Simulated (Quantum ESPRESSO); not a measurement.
The system is ZnO.

```
CELL_PARAMETERS angstrom
0.00000 2.31450 2.31450
2.31450 0.00000 2.31450
2.31450 2.31450 0.00000
ATOMIC_POSITIONS crystal
Zn 0.00000 0.00000 0.00000
O 0.75000 0.75000 0.75000
```

Measurements of this composition are mostly on another form, of space group No. 186.

- Program: Quantum ESPRESSO 7.5
- Task: single point
- Functional: PBE
- Potentials or basis: SSSP 1.3 efficiency PBE
- Cutoff: 748 eV
- Density cutoff: 5987 eV
- k mesh: 10 × 10 × 10
- Occupations: fermi-dirac, width 0.05 eV
- Spin: no spin polarisation

On this cell: pressure -0.8 GPa; largest force zero by symmetry; band gap on the k mesh 0.63 eV, direct.

The same run follows on a disturbed copy (atoms moved at random, drawn with an rms of 0.05 Å):

```
CELL_PARAMETERS angstrom
0.00000 2.31450 2.31450
2.31450 0.00000 2.31450
2.31450 2.31450 0.00000
ATOMIC_POSITIONS crystal
Zn 0.01300 0.97112 0.01602
O 0.74218 0.75287 0.75639
```

Task: What does the disturbed cell give?

Result: The energy moves by +10.9 meV/atom; pressure -0.3 GPa; largest force 0.465 eV/Å; band gap on the k mesh 0.64 eV, direct.

Forces on the atoms (eV/Å):
```
Zn   0.259 -0.384  0.041
O   -0.259  0.384 -0.041
```

Stress tensor (GPa, compression positive):
```
-0.25  0.37 -2.57
 0.37 -0.46  1.74
-2.57  1.74 -0.07
```

Cost: of two timed runs behind this (PBE single point; inputs of 2 atoms), the shorter took 23 s of wall time and the longer 3.1 min, on one thread of Intel Xeon Platinum 8375C (Ice Lake). Launch command: `OMP_NUM_THREADS=1 pw.x -in pw.in > pw.out`. The hosts were shared with other jobs.
